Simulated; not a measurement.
A strain series on CaF2 (started from an entry of an open crystallographic database) with HSE06; the unstrained cell is the r2SCAN minimum. No spin polarisation and no zero-point or thermal motion.

Input of the unstrained run:
```yaml
crystal:
  lattice:
    - [0.0, 2.719592886, 2.719592886]
    - [2.719592886, 0.0, 2.719592886]
    - [2.719592886, 2.719592886, 0.0]
  atoms:
    - { symbol: Ca, position: [0.0, 0.0, 0.0] }
    - { symbol: F, position: [0.25, 0.25, 0.25] }
    - { symbol: F, position: [0.75, 0.75, 0.75] }
kpoints:
  mp_grid: { grid: [6, 6, 6] }
  band_path:
    path:
      - [0.0, 0.0, 0.0]
      - [0.5, 0.0, 0.5]
      - [0.625, 0.25, 0.625]
      - [0.375, 0.375, 0.75]
      - [0.5, 0.5, 0.5]
      - [0.5, 0.25, 0.75]
      - [0.0, 0.5, 0.5]
    npoints: 1
hamiltonian:
  xc: hse06
scf:
  occupations: { method: fixed }
  n_extra_bands: 4
output:
  forces: true
  stress: true
  eigenvalues: true
```

Its main results, and the levels near the gap at the points of the path (eV from the Fermi energy, bands numbered from 0, names kept under strain):
```
Crystal: 3 atoms, lattice volume = 40.229 Å³
Basis set: ecut = 420 eV, 749 PW (Γ)
Symmetry: 48 space group operations
Space group: Fm-3m (ITA 225)
k-points: 16 of 216
Free energy (F): -3440.367604 eV
Fermi energy:    1.834438 eV
--- Forces (eV/Å), atoms counted from 1 ---
  atom   1  Ca      0.00000      0.00000      0.00000
  atom   2  F       0.00000      0.00000      0.00000
  atom   3  F       0.00000      0.00000      0.00000
--- Stress (GPa, compression-positive) ---
        1.352045       0.000000       0.000000
        0.000000       1.352045       0.000000
        0.000000       0.000000       1.352045
  P = ⅓ Tr σ = 1.3520 GPa (13.520 kbar)
```
```tsv
point	band_9	band_10	band_11	band_12	band_13	band_14
Γ	-0.269	-0.269	-0.269	9.449	11.859	11.859
X	-0.371	-0.371	0.000	10.494	12.272	12.942
U	-0.668	-0.461	-0.099	10.781	12.463	12.602
K	-0.668	-0.461	-0.099	10.781	12.463	12.602
L	-1.297	-0.893	-0.893	12.090	12.090	12.505
W	-1.104	-0.279	-0.097	10.851	12.525	12.704
(0,1/2,1/2)	-0.371	-0.371	0.000	10.494	12.272	12.942
```

Uniaxial +0.85 % along x, other directions held. The input changes in these blocks:
```yaml
crystal:
  lattice:
    - [0.0, 2.719592886, 2.719592886]
    - [2.7427094255, 0.0, 2.719592886]
    - [2.7427094255, 2.719592886, 0.0]
  atoms:
    - { symbol: Ca, position: [0.0, 0.0, 0.0] }
    - { symbol: F, position: [0.25, 0.25, 0.25] }
    - { symbol: F, position: [0.75, 0.75, 0.75] }
kpoints:
  mp_grid: { grid: [6, 6, 6] }
  band_path:
    path:
      - [0.0, 0.0, 0.0]
      - [0.5, 0.0, 0.5]
      - [0.625, 0.25, 0.625]
      - [0.375, 0.375, 0.75]
      - [0.5, 0.5, 0.5]
      - [0.5, 0.25, 0.75]
    npoints: 1
```

```
Crystal: 3 atoms, lattice volume = 40.571 Å³
Basis set: ecut = 420 eV, 789 PW (Γ)
Symmetry: 16 space group operations
Space group: I4/mmm (ITA 139)
k-points: 30 of 216
Free energy (F): -3440.368958 eV
Fermi energy:    1.769996 eV
--- Forces (eV/Å), atoms counted from 1 ---
  atom   1  Ca      0.00000      0.00000      0.00000
  atom   2  F       0.00000      0.00000      0.00000
  atom   3  F       0.00000      0.00000      0.00000
--- Stress (GPa, compression-positive) ---
       -0.083184       0.000000       0.000000
        0.000000       0.955709       0.000000
        0.000000       0.000000       0.955709
  P = ⅓ Tr σ = 0.6094 GPa (6.094 kbar)
```
```tsv
point	band_9	band_10	band_11	band_12	band_13	band_14
Γ	-0.322	-0.264	-0.264	9.378	11.778	11.838
X	-0.422	-0.353	0.000	10.452	12.225	12.877
U	-0.682	-0.473	-0.097	10.731	12.412	12.541
K	-0.682	-0.473	-0.097	10.731	12.412	12.541
L	-1.301	-0.905	-0.901	12.030	12.036	12.428
W	-1.119	-0.267	-0.092	10.780	12.490	12.656
```

HSE06: the gap goes from 9.449 to 9.378 eV (-0.071 eV).

Another run changes these blocks:
```yaml
crystal:
  lattice:
    - [-0.0341308907, 2.719592886, 2.719592886]
    - [2.719592886, -0.0341308907, 2.719592886]
    - [2.6854619953, 2.6854619953, 0.0]
  atoms:
    - { symbol: Ca, position: [0.0, 0.0, 0.0] }
    - { symbol: F, position: [0.2517423604, 0.2517423604, 0.2482576396] }
    - { symbol: F, position: [0.7482576396, 0.7482576396, 0.7517423604] }
kpoints:
  mp_grid: { grid: [6, 6, 6] }
  band_path:
    path:
      - [0.0, 0.0, 0.0]
      - [0.5, 0.0, 0.5]
      - [0.625, 0.25, 0.625]
      - [0.375, 0.375, 0.75]
      - [0.5, 0.5, 0.5]
      - [0.5, 0.25, 0.75]
      - [0.5, 0.5, 0.0]
    npoints: 1
```

```
Crystal: 3 atoms, lattice volume = 40.223 Å³
Basis set: ecut = 420 eV, 789 PW (Γ)
Symmetry: 8 space group operations
Space group: Immm (ITA 71)
k-points: 46 of 216
Free energy (F): -3440.364889 eV
Fermi energy:    1.835962 eV
--- Forces (eV/Å), atoms counted from 1 ---
  atom   1  Ca      0.00000      0.00000      0.00000
  atom   2  F       0.00000      0.00000    -0.00618
  atom   3  F       0.00000      0.00000      0.00618
--- Stress (GPa, compression-positive) ---
        1.384935       0.839776       0.000000
        0.839776       1.384935       0.000000
        0.000000       0.000000       1.388071
  P = ⅓ Tr σ = 1.3860 GPa (13.860 kbar)
```
```tsv
point	band_9	band_10	band_11	band_12	band_13	band_14
Γ	-0.286	-0.269	-0.253	9.450	11.856	11.862
X	-0.373	-0.372	-0.001	10.496	12.269	12.945
U	-0.668	-0.462	-0.100	10.782	12.458	12.603
K	-0.633	-0.489	-0.105	10.806	12.486	12.568
L	-1.293	-0.913	-0.859	12.031	12.163	12.536
W	-1.104	-0.280	-0.097	10.853	12.518	12.702
(1/2,1/2,0)	-0.416	-0.325	0.000	10.494	12.269	12.944
```

Q: Which strain is this, and what did it do?

A: Xy shear, engineering strain (angle) -2.51 %, atoms relaxed again. HSE06: the gap goes from 9.449 to 9.450 eV (+0.001 eV).

Epitaxial +3.07 % in the xy plane, free normal strain -1.57 %. The input changes in these blocks:
```yaml
crystal:
  lattice:
    - [0.0, 2.8030843876, 2.6769249061]
    - [2.8030843876, 0.0, 2.6769249061]
    - [2.8030843876, 2.8030843876, 0.0]
  atoms:
    - { symbol: Ca, position: [0.0, 0.0, 0.0] }
    - { symbol: F, position: [0.25, 0.25, 0.25] }
    - { symbol: F, position: [0.75, 0.75, 0.75] }
kpoints:
  mp_grid: { grid: [6, 6, 6] }
  band_path:
    path:
      - [0.0, 0.0, 0.0]
      - [0.5, 0.0, 0.5]
      - [0.625, 0.25, 0.625]
      - [0.375, 0.375, 0.75]
      - [0.5, 0.5, 0.5]
      - [0.5, 0.25, 0.75]
      - [0.5, 0.5, 0.0]
    npoints: 1
```

```
Crystal: 3 atoms, lattice volume = 42.067 Å³
Basis set: ecut = 420 eV, 845 PW (Γ)
Symmetry: 16 space group operations
Space group: I4/mmm (ITA 139)
k-points: 30 of 216
Free energy (F): -3440.339708 eV
Fermi energy:    1.603874 eV
--- Forces (eV/Å), atoms counted from 1 ---
  atom   1  Ca      0.00000      0.00000      0.00000
  atom   2  F       0.00000      0.00000      0.00000
  atom   3  F       0.00000      0.00000      0.00000
--- Stress (GPa, compression-positive) ---
       -4.066046       0.000000       0.000000
        0.000000      -4.066046       0.000000
        0.000000       0.000000       1.353482
  P = ⅓ Tr σ = -2.2595 GPa (-22.595 kbar)
```
```tsv
point	band_9	band_10	band_11	band_12	band_13	band_14
Γ	-0.536	-0.536	-0.222	8.954	11.323	11.660
X	-0.663	-0.292	-0.246	10.141	11.694	12.502
U	-0.842	-0.517	-0.346	10.452	11.887	12.169
K	-0.836	-0.647	-0.079	10.386	12.180	12.187
L	-1.413	-1.046	-1.020	11.659	11.697	11.992
W	-1.205	-0.436	-0.127	10.434	12.160	12.197
(1/2,1/2,0)	-0.578	-0.578	0.000	10.169	12.022	12.496
```

HSE06: the gap goes from 9.449 to 8.954 eV (-0.495 eV); the X points, equivalent before, split by 246 meV, and the valence top lies at those like (1/2, 1/2, 0).

Another run changes these blocks:
```yaml
crystal:
  lattice:
    - [0.0, 2.719592886, 2.6056419441]
    - [2.719592886, 0.0, 2.6056419441]
    - [2.719592886, 2.719592886, 0.0]
  atoms:
    - { symbol: Ca, position: [0.0, 0.0, 0.0] }
    - { symbol: F, position: [0.25, 0.25, 0.25] }
    - { symbol: F, position: [0.75, 0.75, 0.75] }
kpoints:
  mp_grid: { grid: [6, 6, 6] }
  band_path:
    path:
      - [0.0, 0.0, 0.0]
      - [0.5, 0.0, 0.5]
      - [0.625, 0.25, 0.625]
      - [0.375, 0.375, 0.75]
      - [0.5, 0.5, 0.5]
      - [0.5, 0.25, 0.75]
      - [0.5, 0.5, 0.0]
    npoints: 1
output:
  forces: true
  stress: true
  eigenvalues: true
  write_density: true
  write_potential: true
  elf: true
  volumetric_format: npy
```

```
Crystal: 3 atoms, lattice volume = 38.544 Å³
Basis set: ecut = 420 eV, 741 PW (Γ)
Symmetry: 16 space group operations
Space group: I4/mmm (ITA 139)
k-points: 30 of 216
Free energy (F): -3440.313159 eV
Fermi energy:    2.443187 eV
--- Forces (eV/Å), atoms counted from 1 ---
  atom   1  Ca      0.00000      0.00000      0.00000
  atom   2  F       0.00000      0.00000      0.00000
  atom   3  F       0.00000      0.00000      0.00000
--- Stress (GPa, compression-positive) ---
        3.712693       0.000000       0.000000
        0.000000       3.712693       0.000000
        0.000000       0.000000       9.253473
  P = ⅓ Tr σ = 5.5596 GPa (55.596 kbar)
```
```tsv
point	band_9	band_10	band_11	band_12	band_13	band_14
Γ	-0.557	-0.557	-0.239	9.509	11.673	12.036
X	-0.729	-0.342	-0.253	10.403	12.228	13.013
U	-0.933	-0.566	-0.369	10.738	12.440	12.644
K	-0.937	-0.688	-0.092	10.672	12.660	12.750
L	-1.532	-1.106	-1.092	12.075	12.113	12.606
W	-1.305	-0.478	-0.145	10.728	12.628	12.771
(1/2,1/2,0)	-0.639	-0.639	0.000	10.434	12.576	13.002
```

Q: Which strain is this, and what did it do?

A: Uniaxial -4.19 % along z, other directions held, atoms relaxed again. HSE06: the gap goes from 9.449 to 9.509 eV (+0.060 eV); the X points, equivalent before, split by 253 meV, and the valence top lies at those like (1/2, 1/2, 0).

The program warns that its thresholds are loose for a hybrid's stress.

The meshes of the hybrids are coarse, so their gaps aren't converged to the digits shown.

Timing: 5 timed runs behind this (HSE06 single point; inputs of 3 atoms) needed 14 to 23 s of wall time each (median 16 s), on 4 threads of Arm Neoverse V2. Launch command: `dft run input.yaml --threads 4 --pin off --max-ram 4608MiB --backend cpu --events-out ev --progress --plain --runs-dir out`. The hosts were shared, and the program was a development build.
